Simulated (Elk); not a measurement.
# RbAu (Pm-3m) in Elk: single point with PBE

Aim: the single point of RbAu with PBE.

All numbers are computed with Elk 11.2.3 (patched build); they aren't measurements. Logs are shortened: lines on timing, memory, paths and dates and some standing lists are left out, and cuts for length are marked.

**1. The crystal as given**

Symmetry: Pm-3m, No. 221, cubic system. Conventional cell: a = 4.098 Å, b = 4.098 Å, c = 4.098 Å, α = 90.00°, β = 90.00°, γ = 90.00°. Around Au (site symmetry m-3m) lie 8 Rb at 3.55 Å. Rb (site symmetry m-3m) is surrounded by 8 Au at 3.55 Å.

**2. Single point, PBE**

The input, elk.in:

```
tasks
  0

xctype
  20

rgkmax
  8.0

gmaxvr
  14.0

lmaxapw
  9

lmaxo
  8

nrmtscf
  1.5

nempty
  8

epspot
  1e-06

epsengy
  1e-05

maxscl
  120

stype
  3

swidth
  0.001837466

tforce
  .true.

sppath
  './'

avec
  7.74409765872 0.00000000000 0.00000000000
  0.00000000000 7.74409765872 0.00000000000
  0.00000000000 0.00000000000 7.74409765872

atoms
  2
  'Au.in'
  1
  0.0000000000 0.0000000000 0.0000000000   0.000 0.000 0.000
  'Rb.in'
  1
  0.5000000000 0.5000000000 0.5000000000   0.000 0.000 0.000

ngridk
  7 7 7
```

The input, Au.in:

```
 'Au'                                       : spsymb
 'gold'                                     : spname
  -79.0000                                  : spzn
   359048.0562                              : spmass
  0.225018E-06    2.8000    44.0868    700    : rminsp, rmt, rmaxsp, nrmt
  22                                        : nstsp
   1   0   1   2.00000  T                   : nsp, lsp, ksp, occsp, spcore
   2   0   1   2.00000  T
   2   1   1   2.00000  T
   2   1   2   4.00000  T
   3   0   1   2.00000  T
   3   1   1   2.00000  T
   3   1   2   4.00000  T
   3   2   2   4.00000  T
   3   2   3   6.00000  T
   4   0   1   2.00000  T
   4   1   1   2.00000  T
   4   1   2   4.00000  T
   4   2   2   4.00000  T
   4   2   3   6.00000  T
   4   3   3   6.00000  F
   4   3   4   8.00000  F
   5   0   1   2.00000  T
   5   1   1   2.00000  F
   5   1   2   4.00000  F
   5   2   2   4.00000  F
   5   2   3   6.00000  F
   6   0   1   1.00000  F
   1                                        : apword
    0.1500   0  F                           : apwe0, apwdm, apwve
   0                                        : nlx
   7                                        : nlorb
   0   2                                    : lorbl, lorbord
    0.1500   0  F                           : lorbe0, lorbdm, lorbve
    0.1500   1  F
   1   2                                    : lorbl, lorbord
    0.1500   0  F                           : lorbe0, lorbdm, lorbve
    0.1500   1  F
   2   2                                    : lorbl, lorbord
    0.1500   0  F                           : lorbe0, lorbdm, lorbve
    0.1500   1  F
   3   2                                    : lorbl, lorbord
    0.1500   0  F                           : lorbe0, lorbdm, lorbve
    0.1500   1  F
   3   2                                    : lorbl, lorbord
    0.1500   0  F                           : lorbe0, lorbdm, lorbve
   -2.9275   0  T
   1   2                                    : lorbl, lorbord
    0.1500   0  F                           : lorbe0, lorbdm, lorbve
   -2.0422   0  T
   2   2                                    : lorbl, lorbord
    0.1500   0  F                           : lorbe0, lorbdm, lorbve
   -0.2406   0  T
```

The input, Rb.in:

```
 'Rb'                                       : spsymb
 'rubidium'                                 : spname
  -37.0000                                  : spzn
   155798.2686                              : spmass
  0.328798E-06    2.6000    62.8187    600    : rminsp, rmt, rmaxsp, nrmt
  13                                        : nstsp
   1   0   1   2.00000  T                   : nsp, lsp, ksp, occsp, spcore
   2   0   1   2.00000  T
   2   1   1   2.00000  T
   2   1   2   4.00000  T
   3   0   1   2.00000  T
   3   1   1   2.00000  T
   3   1   2   4.00000  T
   3   2   2   4.00000  T
   3   2   3   6.00000  T
   4   0   1   2.00000  F
   4   1   1   2.00000  F
   4   1   2   4.00000  F
   5   0   1   1.00000  F
   1                                        : apword
    0.1500   0  F                           : apwe0, apwdm, apwve
   0                                        : nlx
  5    : nlorb
   0   2                                    : lorbl, lorbord
    0.1500   0  F                           : lorbe0, lorbdm, lorbve
    0.1500   1  F
   1   2                                    : lorbl, lorbord
    0.1500   0  F                           : lorbe0, lorbdm, lorbve
    0.1500   1  F
   0   2                                    : lorbl, lorbord
    0.1500   0  F                           : lorbe0, lorbdm, lorbve
   -1.1744   0  T
   1   2                                    : lorbl, lorbord
    0.1500   0  F                           : lorbe0, lorbdm, lorbve
   -0.5784   0  T
   2   2
    0.3000   0  F
    0.3000   1  F
```

Potentials or basis: APW+lo.

Run with:

```sh
> OMP_NUM_THREADS=2 elk
```

INFO.OUT:

```text
┌─────────────────────────┐
│ Elk code version 11.2.3 │
└─────────────────────────┘

All units are atomic (Hartree, Bohr, etc.)

┌─────────────────────────────────────────────────┐
│ Ground-state run starting from atomic densities │
└─────────────────────────────────────────────────┘

Lattice vectors :
   7.744097659       0.000000000       0.000000000
   0.000000000       7.744097659       0.000000000
   0.000000000       0.000000000       7.744097659

Reciprocal lattice vectors :
  0.8113515072       0.000000000       0.000000000
   0.000000000      0.8113515072       0.000000000
   0.000000000       0.000000000      0.8113515072

Unit cell volume      :    464.4216566
Brillouin zone volume :   0.5341056126

Muffin-tin inner radius fraction :   0.1000000000E-01

Nuclei treated as point charges

Species : 1 (Au)
 parameters loaded from : Au.in
 name : gold
 nuclear charge    :   -79.00000000
 electronic charge :    79.00000000
 atomic mass :    359048.0562
 muffin-tin radius :    2.800000000
 number of radial points in muffin-tin :   1049
 inner part over the whole radius :   0.9883614221E-02
 number on inner part of muffin-tin    :    760
 approximate nuclear radius :   0.1033733540E-03
 number of mesh points to nuclear radius :    410
 atomic positions (lattice), magnetic fields (Cartesian) :
  1 :   0.00000000  0.00000000  0.00000000    0.00000000  0.00000000  0.00000000

Species : 2 (Rb)
 parameters loaded from : Rb.in
 name : rubidium
 nuclear charge    :   -37.00000000
 electronic charge :    37.00000000
 atomic mass :    155798.2686
 muffin-tin radius :    2.600000000
 number of radial points in muffin-tin :    897
 inner part over the whole radius :   0.9876633234E-02
 number on inner part of muffin-tin    :    643
 approximate nuclear radius :   0.7999050501E-04
 number of mesh points to nuclear radius :    326
 atomic positions (lattice), magnetic fields (Cartesian) :
  1 :   0.50000000  0.50000000  0.50000000    0.00000000  0.00000000  0.00000000

Total number of atoms per unit cell :    2
Total muffin-tin volume :    165.5744992
 ratio of muffin-tin to unit cell volume :   0.3565176103

Spin treatment :
 spin-unpolarised

Number of Bravais lattice symmetries :   48
Number of crystal symmetries         :   48
Crystal has inversion symmetry
Real symmetric eigensolver will be used

k-point grid :      7     7     7
k-point offset :    0.000000000       0.000000000       0.000000000
k-point set is reduced with full crystal symmetry group
Total number of k-points :       20
[... 88 lines left out ...]
  species : 2 (Rb)
   atom 1                    :    35.35836486     (  0.9254883924E-04)
 total in muffin-tins        :    113.3429604
 total calculated charge     :    115.9998468
 total charge                :    116.0000000
 error                       :   0.1532443929E-03

┌─────────────────┐
│ Loop number : 2 │
└─────────────────┘

Energies :
 Fermi                       :     0.65469634626396E-02
 sum of occupied eigenvalues :     -13485.268101979
 electron kinetic            :      24949.633064329
 core electron kinetic       :      24032.695583198
 Coulomb                     :     -46513.492733036
 Coulomb potential           :     -37827.625813250
 nuclear-nuclear             :     -1696.7729913731
 electron-nuclear            :     -51832.052563360
 Madelung                    :     -27599.679826411
 xc potential                :     -607.27535305767
 exchange                    :     -459.48947178476
 correlation                 :     -6.6456604671659
 electron entropic           :    -0.94822365871752E-07
 total energy                :     -22029.994801054
[... 9 lines left out ...]
Charges :
 core                        :    76.00000000
 valence                     :    40.00000000
 interstitial                :    2.652819117
 muffin-tins (core leakage)
  species : 1 (Au)
   atom 1                    :    77.98850175     (  0.1022977244E-03)
  species : 2 (Rb)
   atom 1                    :    35.35867913     (  0.9252405761E-04)
 total in muffin-tins        :    113.3471809
 total calculated charge     :    115.9998469
 total charge                :    116.0000000
 error                       :   0.1530927077E-03

RMS change in Kohn-Sham potential (target) :   0.1528961957     (  0.1000000000E-05)
Absolute change in total energy (target)   :   0.2864374278     (  0.1000000000E-04)

[... 14 loops left out; their totals and residuals stand in TOTENERGY.OUT and RMSDVS.OUT ...]

┌──────────────────┐
│ Loop number : 17 │
└──────────────────┘

Energies :
 Fermi                       :     0.11574712975925
 sum of occupied eigenvalues :     -13476.729394971
 electron kinetic            :      24954.070119490
 core electron kinetic       :      24032.671788187
 Coulomb                     :     -46517.097677719
 Coulomb potential           :     -37821.090624723
 nuclear-nuclear             :     -1696.7729913731
 electron-nuclear            :     -51845.531058842
 Madelung                    :     -27606.552365357
 xc potential                :     -609.70888973845
 exchange                    :     -459.74061726032
 correlation                 :     -6.6494653622218
 electron entropic           :    -0.24266346722895E-07
 total energy                :     -22029.417640875
[... 9 lines left out ...]
Charges :
 core                        :    76.00000000
 valence                     :    40.00000000
 interstitial                :    2.476891296
 muffin-tins (core leakage)
  species : 1 (Au)
   atom 1                    :    78.11490325     (  0.9756845753E-04)
  species : 2 (Rb)
   atom 1                    :    35.40820545     (  0.9191952890E-04)
 total in muffin-tins        :    113.5231087
 total calculated charge     :    115.9998524
 total charge                :    116.0000000
 error                       :   0.1475537653E-03

RMS change in Kohn-Sham potential (target) :   0.6302003086E-08 (  0.1000000000E-05)
Absolute change in total energy (target)   :   0.5244786735E-05 (  0.1000000000E-04)

Convergence targets achieved

┌──────────────────┐
│ Loop number : 18 │
└──────────────────┘

Energies :
 Fermi                       :     0.11574712943509
 sum of occupied eigenvalues :     -13476.729394964
 electron kinetic            :      24954.070119493
 core electron kinetic       :      24032.671788173
 Coulomb                     :     -46517.097677677
 Coulomb potential           :     -37821.090624639
 nuclear-nuclear             :     -1696.7729913731
 electron-nuclear            :     -51845.531058831
 Madelung                    :     -27606.552365358
 xc potential                :     -609.70888981786
 exchange                    :     -459.74061726200
 correlation                 :     -6.6494653620354
 electron entropic           :    -0.24266338789424E-07
 total energy                :     -22029.417640833
[... 9 lines left out ...]
Charges :
 core                        :    76.00000000
 valence                     :    40.00000000
 interstitial                :    2.476891283
 muffin-tins (core leakage)
  species : 1 (Au)
   atom 1                    :    78.11490327     (  0.9756845713E-04)
  species : 2 (Rb)
   atom 1                    :    35.40820545     (  0.9191952775E-04)
 total in muffin-tins        :    113.5231087
 total calculated charge     :    115.9998524
 total charge                :    116.0000000
 error                       :   0.1475537637E-03

┌──────────────────────────────┐
│ Self-consistent loop stopped │
└──────────────────────────────┘

Wrote STATE.OUT

Warning : forces can be off the total's slope at a low rgkmax or by a GGA

Forces :
 species :    1 (Au)
  atom :    1
   Hellmann-Feynman          :    -0.00000000    0.00000000    0.00000000
   IBS                       :     0.00000000    0.00000000    0.00000000
   total force               :     0.00000000    0.00000000    0.00000000
   total magnitude           :     0.00000000
 species :    2 (Rb)
  atom :    1
   Hellmann-Feynman          :     0.00000000    0.00000000    0.00000000
   IBS                       :    -0.00000000    0.00000000    0.00000000
   total force               :    -0.00000000    0.00000000    0.00000000
   total magnitude           :     0.00000000
```

Wall time 13 s (2 threads of Arm Neoverse V2, shared host); peak memory 0.12 GiB.

Results:

| Property | Result |
| --- | --- |
| Free energy | -599450.9922 eV |
| Band gap on the k mesh | 1.12 eV, indirect (least direct gap 2.37 eV) |

Caveat: spin-orbit coupling is left out, which moves the levels of the heavy elements; an odd mesh through Γ misses points on the zone boundary, where band edges often lie. Expect the measured gap to be larger: semilocal functionals such as PBE lack the derivative discontinuity.
